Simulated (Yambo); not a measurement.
# BeSe in Yambo: convergence with bands in self energy

The system is BeSe.

```xyz
2
Lattice="0.0000 2.5350 2.5350 2.5350 0.0000 2.5350 2.5350 2.5350 0.0000" Properties=species:S:1:pos:R:3 pbc="T T T"
Se    3.8025    3.8025    3.8025
Be    0.0000    0.0000    0.0000
```

```yaml
Program: Yambo 5.3.0
Task: G0W0 quasiparticle levels
Functional: PBEsol
Potentials_or_basis: PseudoDojo 0.4.1 SR PBEsol standard
Cutoff: 1197 eV
Density_cutoff: 4789 eV
k_mesh: 6 × 6 × 6
Occupations: fixed
Spin: no spin polarisation
k_mesh_of_the_self-consistent_run: 10 × 10 × 10
Random_integration_of_the_Coulomb_term: yes
Direction_of_the_field_or_of_q_to_0: x + y + z
Broadening: 0.1 eV
States_corrected: Γ and the k points of the band edges
Frequency_dependence_of_W: plasmon pole
Terminator_of_the_band_sum_in_the_self-energy: none
Quasiparticle_equation: linearised (Newton)
Imaginary_frequency_of_the_plasmon-pole_fit: 27.2114 eV
Bands_in_the_response: 160
Bands_in_the_self-energy: 30
Cutoff_of_the_response_matrix: 8 Ry
Cutoff_of_exchange_and_Vxc: 88 Ry
Bands_corrected_first_last: "[10, 12]"
```

These are the settings of the first run; the series varies bands in self energy, with any setting tied to it.

Q: The values tried are 30, 50, 90, 160, loosest first. From which on does the quasiparticle gap at the points computed stay within 0.05 eV of the tightest run that finished?

A: From 90 on.

| bands in self energy | quasiparticle gap at the points computed (eV) |
| --- | --- |
| 30 | 4.058 |
| 50 | 4.149 |
| 90 | 4.198 |
| 160 | 4.211 |

The tightest run that finished is the yardstick and may itself not be fully converged.

Caveat, for the tightest run too: the potentials hold a filled d shell without the s and p states of that shell, which can shift GW gaps by tenths of an eV, either way; this version prints the column dSc/dw multiplied by 27.2.

Timing: 4 timed runs behind this (inputs of 2 atoms) took 25 to 97 s of wall time each, on one thread of Arm Neoverse V1. The hosts were shared, so the times are rough. The ground-state runs before Yambo's aren't counted.
